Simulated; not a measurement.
Crystal: CrSBr.

```
Br Cr S
1.0
     3.54046    0.00000    0.00000
     0.00000    4.75547    0.00000
     0.00000    0.00000    8.39404
Br Cr S
2 2 2
Direct
  0.50000 0.50000 0.33404
  0.00000 0.00000 0.66596
  0.00000 0.50000 0.12126
  0.50000 0.00000 0.87874
  0.00000 0.00000 0.07050
  0.50000 0.50000 0.92950
```

The cell is a database's computed one.

Base run:

| Property | Result |
| --- | --- |
| Program | unnamed code |
| Functional | PBEsol |
| Potentials or basis | built-in PAW |
| Cutoff | 420 eV |
| Density cutoff | 1680 eV |
| k mesh | 8 × 6 × 3 |
| Occupations | fermi-dirac, width 0.05 eV |
| Spin | collinear spin, ferromagnetic start |
| Starting moments | [0.0, 0.0, 3.0, 3.0, 0.0, 0.0] μB |
| Hubbard terms | Cr d U = 6 eV |

Its results: band gap on the k mesh 0.22 eV, indirect (least direct gap 0.35 eV); pressure 2.2 GPa; net moment 6.00 μB per cell; site moments Br -0.13; Cr +3.15; S -0.34 μB; largest force 0.264 eV/Å.

Problem. The run is repeated on the same cell with these changes: hubbard terms from Cr d U = 6 eV to Cr d U = 2 eV. What comes out?

Solution. Band gap on the k mesh 0.58 eV, direct; pressure -1.4 GPa; net moment 6.00 μB per cell; site moments Br -0.04; Cr +2.84; S -0.17 μB; largest force 0.163 eV/Å.

Caveats: the magnetic or orbital state may not be the lowest; odd divisions of the mesh miss points on the zone boundary, where band edges often lie, so the gap on the mesh can be too wide; only a ferromagnetic start was run, and an antiferromagnetic order may lie lower in energy; the PAW data sets come from PBE, with cores solved anew for the run's functional, which leaves a small shift of forces and pressure; the density of states is complete only up to the lowest level of the last band computed.

A k mesh can miss the band edges.

Not every run made on this cell is shown here.

Cost: of two timed runs behind this (inputs of 6 atoms), the shorter took 53 s of wall time and the longer 54 s, on 2 threads of Arm Neoverse V2. Launch command: `dft run input.yaml --threads 2 --pin off --max-ram 5632MiB --backend cpu --events-out ev --progress --plain --runs-dir out`. The hosts were shared with other jobs. The program was a development build.
